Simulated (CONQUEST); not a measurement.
# TiAu under changes of volume

One of the cells (17.228 Å³/atom); the others are scaled copies at fixed shape and fractional positions:

```
Au Ti
1.0
     3.25400    0.00000    0.00000
     0.00000    3.25400    0.00000
     0.00000    0.00000    3.25400
Au Ti
1 1
Direct
  0.00000 0.00000 0.00000
  0.50000 0.50000 0.50000
```

Measurements of this composition are mostly on another form, of space group No. 51.

```yaml
Program: CONQUEST 1.3
Functional: PBE
Potentials_or_basis: PseudoDojo NC PBE, DZP, grid of 36 × 36 × 36 points
k_mesh: 8 × 8 × 8
Occupations: fermi-dirac, width 0.05 eV
Spin: no spin polarisation
```

```csv
volume (Å³/atom),energy over the lowest point (meV/atom),pressure (GPa)
16.194,?,?
16.538,24.53,8.8
16.883,9.44,5.3
17.228,1.91,2.1
17.572,0.00,-0.5
17.917,4.27,-3.3
18.261,13.18,-5.1
```

Question: What does the run at 16.194 Å³/atom give?

Answer: Energy over the lowest point 47.32 meV/atom; pressure 12.8 GPa.

Worked out: A Birch-Murnaghan fit of order 3 (a polynomial in V^(-2/3)) to the other rows has its minimum at 17.49 Å³/atom with B0 = V·E''(V) = 135 GPa and B' = 5.0. It gives 47.38 meV/atom at 16.194 Å³/atom, against the run's 47.32, and -dE/dV = 12.7 GPa, against 12.8.

Energies are extrapolated to zero smearing.

Caveats: the basis of atomic orbitals isn't converged, which shifts pressures, moduli and gaps.

Run times: 7 timed runs behind this (PBE equation of state) needed 94 s to 2.1 min of wall time each (median 1.8 min), on one thread of Intel Xeon Platinum 8488C (Sapphire Rapids). Launch command: `Conquest`. The hosts were shared with other jobs.
